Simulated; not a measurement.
Crystal: Pt.

```
Pt
1.0
    -1.58422    1.58422    1.58422
     1.58422   -1.58422    1.58422
     1.58422    1.58422   -1.58422
Pt
1
Direct
  0.00000 0.00000 0.00000
```

This isn't the form of Pt at room conditions, which is fcc.

Base run:

| Quantity | Value |
| --- | --- |
| Program | unnamed code |
| Functional | PBEsol |
| Potentials or basis | all-electron LAPW, scalar-relativistic |
| Cutoff | 277 eV (chosen from the basis error) |
| Basis error allowed | 0.001 eV/atom |
| k mesh | 12 × 12 × 12 |
| Occupations | fermi-dirac, width 0.05 eV |
| Spin | no spin polarisation |

Its results: pressure -11.2 GPa.

Task: The run is repeated on the same cell with these changes: functional from PBEsol to r2SCAN. What comes out?

Result: Pressure -6.8 GPa.

Wall times: PBEsol band structure, 10 s; r2SCAN band structure, 14 s. They ran on one thread of Arm Neoverse V2. This isn't a like-for-like benchmark. The hosts were shared, and the program was a development build.
